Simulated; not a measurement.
# MoS2 (P-3m1): notebook

One crystal, MoS2, is run at these levels: RPBE+D3(BJ); tasks: single point, equation of state.

All numbers are computed with an electronic-structure code; they aren't measurements. Logs are shortened: lines on timing, memory, paths and dates and some standing lists are left out, and cuts for length are marked.

## Step 1: Starting point

It takes space group P-3m1 (No. 164, trigonal). Conventional cell: a = 3.227 Å, b = 3.227 Å, c = 6.312 Å, α = 90.00°, β = 90.00°, γ = 120.00°. Around Mo (site symmetry -3m) lie 6 S at 2.42 Å. S (site symmetry 3m) has 3 Mo at 2.42 Å as nearest neighbours.

Measurements of this composition are mostly on another form, of space group No. 194.

## Step 2: Single point, RPBE+D3(BJ), 17.84 Å³/atom (volume scaled by 0.94)

input.yaml

```yaml
crystal:
  lattice:
    - [3.1615794509, 0.0, 0.0]
    - [-1.5807897255, 2.7380081205, 0.0]
    - [0.0, 0.0, 6.1836112739]
  atoms:
    - { symbol: Mo, position: [0.0, 0.0, 0.5] }
    - { symbol: S, position: [0.6666666667, 0.3333333333, 0.74468068] }
    - { symbol: S, position: [0.3333333333, 0.6666666667, 0.25531932] }
hamiltonian:
  xc: rpbe
  pseudopotentials: { kind: paw }
  dispersion: d3bj
kpoints:
  mp_grid: { grid: [9, 9, 4] }
scf:
  occupations: { method: fermi_dirac, width: 0.05 }
output:
  forces: true
  stress: true
  eigenvalues: true
```

Potentials or basis: built-in PAW.

The run is started by

```bash
> dft run input.yaml --threads 2 --pin off --max-ram 5120MiB --backend cpu --events-out ev --progress --plain --runs-dir out
```

The program printed:

```text
Warning: RAYON_NUM_THREADS=2 ignored (pool sized by the plan → 2); use --threads N
Engine: dft, aarch64-unknown-linux-gnu
Pseudopotentials: kind: paw
Pseudopotential: Mo, paw, valence charge 14, recommended cutoff 420 eV (normal), Mo.paw
Pseudopotential: S, paw, valence charge 6, recommended cutoff 420 eV (normal), S.paw
Functional definition: RPBE
  parameter kappa = 0.804
  parameter beta = 0.06672455060314922
  exchange = rpbe_x(kappa = kappa, mu = beta*pi^2/3)
  correlation = pbe_c(beta = beta)
Crystal: 3 atoms, lattice volume = 53.528 Å³
Basis set: ecut = 420 eV, 1053 PW (Γ), exchange–correlation on 48×48×90 points (8 copies of the dense FFT grid, shifted against one another)
Bands: 17, of which v1, the nominal top of the filled ones, is band 13 counted from 1 (12 counted from 0)
Symmetry: 12 space group operations
Space group: P-3m1 (ITA 164), of the structure as read, at distance tolerance 3.8e-5 Å
k-points: 43 of 324
Non-local potential: Mo, projectors of the file, l = 0: 3, l = 1: 2, l = 2: 2, l = 3: 1
Non-local potential: S, projectors of the file, l = 0: 2, l = 1: 2, l = 2: 2
PAW form: soft (Blöchl's): semilocal exchange-correlation on the pseudo side does not see the compensation charge
PAW frozen core: Mo, regenerated for the run's functional, and the local potential with it (the file was generated under x = pbe(κ = 0.804, μ = 0.2195149727645171), c = pbe(β = 0.06672455060314922))
PAW frozen core: S, regenerated for the run's functional, and the local potential with it (the file was generated under x = pbe(κ = 0.804, μ = 0.2195149727645171), c = pbe(β = 0.06672455060314922))
PAW one-centre angular grid: Mo, 590 points (default); XC on 64 Gauss nodes
PAW one-centre angular grid: S, 110 points (default); XC on 64 Gauss nodes
Initial density: superposition of atomic densities (neutral atoms: chi_scale 0, normalization atom), corrected by the library's trained network
Initial wavefunctions: pseudopotential atomic-orbital guess
Functional: x = rpbe, c = pbe(β = 0.06672455060314922)
SCF iter   1: F=—  HF=-6781.527051 eV  |F-HF|=—  |Δ(HF+E_count)|=         —  Δρ=6.65e-3  dr2=1.71e-2  ethr=1.77e-3  ⟨swp⟩=6.0  Hψ=4087  notcnv=0
preconditioner: auto → LDOS  [metal: Δε(μ)=0.015 eV  Ē_g=8.222 eV  σ=0.050 eV  W_gap=0.08  n_scr=10 (ndim 8)  ℏωp=21.5 eV  f_vac=0.020  D(μ)=1.00/eV (n_scr^D=2)  β→1.0]
SCF iter   2: F=—  HF=-6781.527900 eV  |F-HF|=—  |Δ(HF+E_count)|=   8.48e-4  Δρ=3.48e-3  dr2=1.35e-2  ethr=6.56e-5  ⟨swp⟩=2.0  Hψ=1762  notcnv=0
SCF iter   3: F=—  HF=-6781.524688 eV  |F-HF|=—  |Δ(HF+E_count)|=   3.21e-3  Δρ=6.09e-4  dr2=2.95e-4  ethr=5.20e-5  ⟨swp⟩=2.0  Hψ=1065  notcnv=0
SCF iter   4: F=—  HF=-6781.524721 eV  |F-HF|=—  |Δ(HF+E_count)|=   3.33e-5  Δρ=1.72e-4  dr2=1.28e-5  ethr=1.14e-6  ⟨swp⟩=2.0  Hψ=1076  notcnv=0
SCF iter   5: F=—  HF=-6781.524652 eV  |F-HF|=—  |Δ(HF+E_count)|=   6.97e-5  Δρ=2.80e-5  dr2=3.13e-7  ethr=4.91e-8  ⟨swp⟩=2.0  Hψ=1116  notcnv=0
SCF iter   6: F=-6781.524652 eV  HF=-6781.524652 eV  |F-HF|=4.71e-9  |Δ(HF+E_count)|=   2.61e-7  Δρ=7.60e-6  dr2=2.82e-8  ethr=3.85e-10  ⟨swp⟩=6.8  Hψ=3589  notcnv=0
SCF 1 converged in 6 iterations: F = -6781.524652 eV  dr2 = 2.82e-8
SCF converged after 6 iterations
Free energy (F): -6781.524652 eV
Harris-Foulkes:  -6781.524652 eV  (|F-HF|=4.71e-9)
Internal energy: -6781.516810 eV  (E = F + TS)
E sigma→0 (E₀):  -6781.520731 eV
Entropy (-TS):   -0.007842 eV (-2.614 meV/atom)
Fermi energy:    11.214715 eV
--- Per-component energies (eV) ---
  E_band       = -155.639317
  E_kinetic    = 659.858785
  E_local      = -2049.992087  (includes V_loc(G=0)·N_el)
  E_nonlocal   = 197.977634
  E_hartree    = 797.560558
  E_xc         = -380.146244
  E_vxc        = -406.294713  (∫ρ·V_xc dr)
  E_paw        = -4415.080184  (= ΣΔE_a)
  E_vpaw       = -152.311103  (= ΣTr[D̂ρ^β])
  E_aug_tail   = 0.000043  (compensation charges beyond the density's cutoff)
  E_ewald      = -1585.650703
  E_disp       = -5.880393  (pairwise vdW)
  E_core_change = -0.164219  (= ΣΔE_core)
  E_smearing   = -0.007842  (= −TS)
  E_closure    = 0.000000  (closes the sum)
  Σ components = -6781.524652   (vs F -6781.524652, Δ=0.00e0)
--- Forces (eV/Å), atoms counted from 1 ---
  atom   1  Mo    -0.00000000    -0.00000000     0.00000000
  atom   2  S     -0.00000000     0.00000000     0.86946575
  atom   3  S      0.00000000    -0.00000000    -0.86946575
  max |Σ_I F_I| component: 4.63e-18 eV/Å
--- Stress (GPa, compression-positive) ---
      -10.210031       0.000000       0.000000
       -0.000000     -10.210031      -0.000000
        0.000000       0.000000       2.515413
  P = ⅓ Tr σ = -5.9682 GPa (-59.682 kbar)
--- Band table (eV; the first three rows and the last of 43) ---
  k-point 0: bands = ["-50.5664", "-24.6523", "-24.5621", "-24.5621", "-4.0476", "-2.4205", "4.1600", "6.8923", "6.8923", "9.2841", "10.0299", "10.1530", "10.1530", "10.9229", "10.9229", "14.6490", "14.6490"]
  k-point 1: bands = ["-50.5664", "-24.6523", "-24.5620", "-24.5620", "-3.9585", "-2.5782", "4.5178", "6.8970", "6.8970", "8.2264", "10.1494", "10.1494", "10.7952", "10.8856", "10.8856", "14.7394", "14.7394"]
  k-point 2: bands = ["-50.5664", "-24.6523", "-24.5620", "-24.5620", "-3.8478", "-2.7541", "4.9878", "6.9017", "6.9017", "7.4349", "10.1459", "10.1459", "10.8493", "10.8493", "11.1764", "14.8310", "14.8310"]
  k-point 42: bands = ["-50.5188", "-24.8482", "-24.8482", "-24.5552", "-1.7658", "-1.7658", "5.2908", "5.2908", "5.7145", "7.2146", "7.2146", "7.2435", "11.5903", "11.5903", "11.8993", "15.0927", "15.0927"]
```

Wall time 2 s (2 threads of Arm Neoverse N1, shared host); peak memory 0.33 GiB.

Results:

| Item | Value |
| --- | --- |
| Free energy | -6781.5247 eV |
| Pressure | -6.0 GPa |
| Largest force | 0.869 eV/Å |
| Band gap on the k mesh | none (metal or under the smearing width) |

Caveat: the PAW data sets come from PBE, with cores solved anew for the run's functional, which leaves a small shift of forces and pressure.

## Step 3: Single point, RPBE+D3(BJ), 18.22 Å³/atom (volume scaled by 0.96)

input.yaml, as its differences from that of step 2:

```diff
@@ -2,5 +2,5 @@
   lattice:
-    - [3.1615794509, 0.0, 0.0]
-    - [-1.5807897255, 2.7380081205, 0.0]
-    - [0.0, 0.0, 6.1836112739]
+    - [3.1838448285, 0.0, 0.0]
+    - [-1.5919224143, 2.7572905031, 0.0]
+    - [0.0, 0.0, 6.2271592669]
   atoms:
@@ -21 +21,5 @@
   eigenvalues: true
+  write_density: true
+  write_potential: true
+  elf: true
+  volumetric_format: npy
```

Potentials or basis: built-in PAW.

The run is started by

```bash
> dft run input.yaml --threads 2 --pin off --max-ram 5120MiB --backend cpu --events-out ev --progress --plain --runs-dir out
```

Run time: 2.8 s. Hardware: 2 threads of Arm Neoverse N1, shared host; peak memory 0.34 GiB.

Results (log left out):

```
Free energy            : -6781.4718 eV
Pressure               : -8.8 GPa
Largest force          : 0.475 eV/Å
Band gap on the k mesh : none (metal or under the smearing width)
```

Caveat: the PAW data sets come from PBE, with cores solved anew for the run's functional, which leaves a small shift of forces and pressure.

## Step 4: Single point, RPBE+D3(BJ), 18.60 Å³/atom (volume scaled by 0.98)

input.yaml, as its differences from that of step 3:

```diff
@@ -2,5 +2,5 @@
   lattice:
-    - [3.1838448285, 0.0, 0.0]
-    - [-1.5919224143, 2.7572905031, 0.0]
-    - [0.0, 0.0, 6.2271592669]
+    - [3.2058030729, 0.0, 0.0]
+    - [-1.6029015365, 2.7763069006, 0.0]
+    - [0.0, 0.0, 6.27010655]
   atoms:
@@ -21,5 +21 @@
   eigenvalues: true
-  write_density: true
-  write_potential: true
-  elf: true
-  volumetric_format: npy
```

The run is started by

```bash
> dft run input.yaml --threads 2 --pin off --max-ram 5120MiB --backend cpu --events-out ev --progress --plain --runs-dir out
```

Run time: 2.1 s. Hardware: 2 threads of Arm Neoverse N1, shared host; peak memory 0.33 GiB.

The run converged. Its results:

```yaml
Free_energy: -6781.3998 eV
Pressure: -11.4 GPa
Largest_force: 0.108 eV/Å
Band_gap_on_the_k_mesh: none (metal or under the smearing width)
```

Caveat: the PAW data sets come from PBE, with cores solved anew for the run's functional, which leaves a small shift of forces and pressure.

## Step 5: Single point, RPBE+D3(BJ), 18.98 Å³/atom

input.yaml, as its differences from that of step 4:

```diff
@@ -2,5 +2,5 @@
   lattice:
-    - [3.2058030729, 0.0, 0.0]
-    - [-1.6029015365, 2.7763069006, 0.0]
-    - [0.0, 0.0, 6.27010655]
+    - [3.2274645616, 0.0, 0.0]
+    - [-1.6137322808, 2.7950663001, 0.0]
+    - [0.0, 0.0, 6.31247342]
   atoms:
@@ -21 +21,5 @@
   eigenvalues: true
+  write_density: true
+  write_potential: true
+  elf: true
+  volumetric_format: npy
```

The run is started by

```bash
> dft run input.yaml --threads 2 --pin off --max-ram 5120MiB --backend cpu --events-out ev --progress --plain --runs-dir out
```

Wall time 2.8 s (2 threads of Arm Neoverse N1, shared host); peak memory 0.34 GiB.

It converged, with:

* Free energy: -6781.3107 eV
* Pressure: -13.6 GPa
* Largest force: 0.231 eV/Å
* Band gap on the k mesh: none (metal or under the smearing width)

Caveat: the PAW data sets come from PBE, with cores solved anew for the run's functional, which leaves a small shift of forces and pressure.

## Step 6: Single point, RPBE+D3(BJ), 19.36 Å³/atom (volume scaled by 1.02)

input.yaml, as its differences from that of step 5:

```diff
@@ -2,5 +2,5 @@
   lattice:
-    - [3.2274645616, 0.0, 0.0]
-    - [-1.6137322808, 2.7950663001, 0.0]
-    - [0.0, 0.0, 6.31247342]
+    - [3.248839122, 0.0, 0.0]
+    - [-1.624419561, 2.8135772124, 0.0]
+    - [0.0, 0.0, 6.3542790981]
   atoms:
```

Potentials or basis: built-in PAW.

The run is started by

```bash
> dft run input.yaml --threads 2 --pin off --max-ram 5120MiB --backend cpu --events-out ev --progress --plain --runs-dir out
```

Wall time 2.9 s (2 threads of Arm Neoverse N1, shared host); peak memory 0.34 GiB.

Results (log left out):

| Quantity | Value |
| --- | --- |
| Free energy | -6781.2065 eV |
| Pressure | -15.6 GPa |
| Largest force | 0.546 eV/Å |
| Band gap on the k mesh | none (metal or under the smearing width) |

Caveat: the PAW data sets come from PBE, with cores solved anew for the run's functional, which leaves a small shift of forces and pressure.

## Step 7: Single point, RPBE+D3(BJ), 19.74 Å³/atom (volume scaled by 1.04)

input.yaml, as its differences from that of step 6:

```diff
@@ -2,5 +2,5 @@
   lattice:
-    - [3.248839122, 0.0, 0.0]
-    - [-1.624419561, 2.8135772124, 0.0]
-    - [0.0, 0.0, 6.3542790981]
+    - [3.2699360711, 0.0, 0.0]
+    - [-1.6349680355, 2.8318477062, 0.0]
+    - [0.0, 0.0, 6.3955418068]
   atoms:
@@ -21,5 +21 @@
   eigenvalues: true
-  write_density: true
-  write_potential: true
-  elf: true
-  volumetric_format: npy
```

The run is started by

```bash
> dft run input.yaml --threads 2 --pin off --max-ram 5120MiB --backend cpu --events-out ev --progress --plain --runs-dir out
```

Wall time 2.1 s (2 threads of Arm Neoverse N1, shared host); peak memory 0.34 GiB.

The run converged. Its results:

```
Free energy            : -6781.0889 eV
Pressure               : -17.4 GPa
Largest force          : 0.838 eV/Å
Band gap on the k mesh : none (metal or under the smearing width)
```

Caveat: the PAW data sets come from PBE, with cores solved anew for the run's functional, which leaves a small shift of forces and pressure.

## Step 8: Single point, RPBE+D3(BJ), 20.12 Å³/atom (volume scaled by 1.06)

input.yaml, as its differences from that of step 7:

```diff
@@ -2,5 +2,5 @@
   lattice:
-    - [3.2699360711, 0.0, 0.0]
-    - [-1.6349680355, 2.8318477062, 0.0]
-    - [0.0, 0.0, 6.3955418068]
+    - [3.2907642509, 0.0, 0.0]
+    - [-1.6453821255, 2.8498854391, 0.0]
+    - [0.0, 0.0, 6.4362788402]
   atoms:
```

The run is started by

```bash
> dft run input.yaml --threads 2 --pin off --max-ram 5120MiB --backend cpu --events-out ev --progress --plain --runs-dir out
```

It took 2.2 s on 2 threads of Arm Neoverse N1, shared host; peak memory 0.34 GiB.

The run converged. Its results:

* Free energy: -6780.9593 eV
* Pressure: -19.0 GPa
* Largest force: 1.108 eV/Å
* Band gap on the k mesh: none (metal or under the smearing width)

Caveat: the PAW data sets come from PBE, with cores solved anew for the run's functional, which leaves a small shift of forces and pressure; forces of over 1 eV/Å show positions far from the minimum, so gaps and moduli don't describe the material at rest.

## Step 9: Equation of state, RPBE+D3(BJ)

Potentials or basis: built-in PAW.

No new run: the results of the series are fitted here.

What came out:

* Equilibrium volume: 17.17 Å³/atom (rough: see the caveat)
* Bulk modulus at fixed shape and positions: 170 GPa (rough)

Energy against volume, from the lowest point:
| volume (Å³/atom) | energy (meV/atom) |
| --- | --- |
| 17.843 | 0.00 |
| 18.222 | 17.60 |
| 18.602 | 41.61 |
| 18.982 | 71.31 |
| 19.361 | 106.05 |
| 19.741 | 145.27 |
| 20.120 | 188.43 |

Caveat: the potentials were made for another functional, which shifts forces and pressure; the minimum lies near or beyond the end of the volumes run; the cell was scaled at fixed shape and fractional positions, which overstates the stiffness of a crystal with free parameters, most of all of layers and chains.
